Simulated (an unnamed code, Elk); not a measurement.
## Where the states of Fe lie

```
Fe
1.0
     2.43416    0.00000    0.00000
    -1.21708    2.10804    0.00000
     0.00000    0.00000    3.84193
Fe
2
Direct
  0.33333 0.66667 0.25000
  0.66667 0.33333 0.75000
```

Structure from Materials Project entry mp-136 (possibly hypothetical), not relaxed further.

Spin polarisation is left out, and whether a magnetic state lies lower isn't shown here.

All numbers below come from DFT, PBE, all-electron APW+lo, Dirac cores, scalar-relativistic bands in Elk 11.2.3 with local patches.

The runs use a Γ-centred 13×13×8 k mesh, Fermi–Dirac smearing of 0.0272 eV, R·Kmax = 8 on the mean sphere radius, lmax = 10, no spin polarisation; the unnamed code's LAPW agrees with Elk's plain run of this crystal in finding no gap (where the two part, Elk's levels and gaps are left out).

States per eV and cell, averaged over 0.4 eV, from -9.4 to 6.6 eV, with energies (bin centres) from the Fermi level; empty bins are left out. The partial columns, the largest 4 alone, are parts inside the muffin-tin spheres by angular momentum, or the part between the spheres (interstitial), summed over atoms of an element.

```
E (eV)  total  Fe d  interstitial  Fe p  Fe s
  -9.3   0.01  0.00          0.00  0.00  0.00
  -8.9   0.05  0.00          0.03  0.00  0.02
  -8.5   0.09  0.00          0.05  0.00  0.04
  -8.1   0.13  0.00          0.07  0.01  0.05
  -7.7   0.16  0.00          0.09  0.01  0.06
  -7.4   0.19  0.01          0.10  0.01  0.07
  -7.0   0.23  0.01          0.12  0.02  0.08
  -6.6   0.28  0.02          0.15  0.02  0.09
  -6.2   0.35  0.04          0.17  0.03  0.10
  -5.8   0.47  0.09          0.22  0.04  0.12
  -5.4   0.86  0.30          0.34  0.06  0.16
  -5.0   1.64  0.81          0.55  0.07  0.21
  -4.7   2.28  1.34          0.66  0.09  0.18
  -4.3   2.75  1.81          0.71  0.11  0.12
  -3.9   2.30  1.57          0.55  0.11  0.06
  -3.5   2.43  1.75          0.52  0.12  0.03
  -3.1   3.29  2.43          0.66  0.17  0.03
  -2.7   2.30  1.72          0.44  0.12  0.02
  -2.3   2.49  2.01          0.37  0.09  0.01
  -2.0   4.01  3.32          0.53  0.12  0.02
  -1.6   4.35  3.66          0.52  0.13  0.03
  -1.2   4.25  3.57          0.49  0.15  0.03
  -0.8   2.90  2.48          0.30  0.10  0.01
  -0.4   2.41  2.12          0.20  0.07  0.01
   0.0   2.48  2.27          0.15  0.04  0.01
   0.4   3.18  3.01          0.13  0.02  0.01
   0.7   5.22  5.02          0.16  0.03  0.01
   1.1   3.39  3.23          0.11  0.03  0.02
   1.5   0.71  0.57          0.08  0.04  0.02
   1.9   0.68  0.49          0.10  0.06  0.03
   2.3   0.64  0.42          0.12  0.07  0.03
   2.7   0.59  0.36          0.12  0.08  0.03
   3.1   0.55  0.31          0.13  0.08  0.03
   3.4   0.50  0.27          0.13  0.08  0.02
   3.8   0.46  0.23          0.12  0.08  0.02
   4.2   0.44  0.21          0.13  0.09  0.02
   4.6   0.44  0.20          0.13  0.09  0.02
   5.0   0.45  0.19          0.14  0.10  0.02
   5.4   0.44  0.18          0.14  0.10  0.02
   5.8   0.42  0.16          0.13  0.09  0.02
   6.1   0.38  0.14          0.12  0.09  0.02
   6.5   0.32  0.12          0.11  0.08  0.02
```

(1) Which of the resolved shells contributes most within 0.3 eV of the Fermi level?

(2) Where is the centre of the filled Fe d states between -15 eV and the top of the filled states?

Results:

(1) Fe d, with 93 % of all states there; Fe p follows with 1 %.

(2) -2.30 eV from the Fermi level.

Wall times with 2 atoms in the input: unnamed code, 90 s on one thread (processor not recorded). Time covers all that its run computed. Some hosts were shared with other jobs. The unnamed code was a development build.
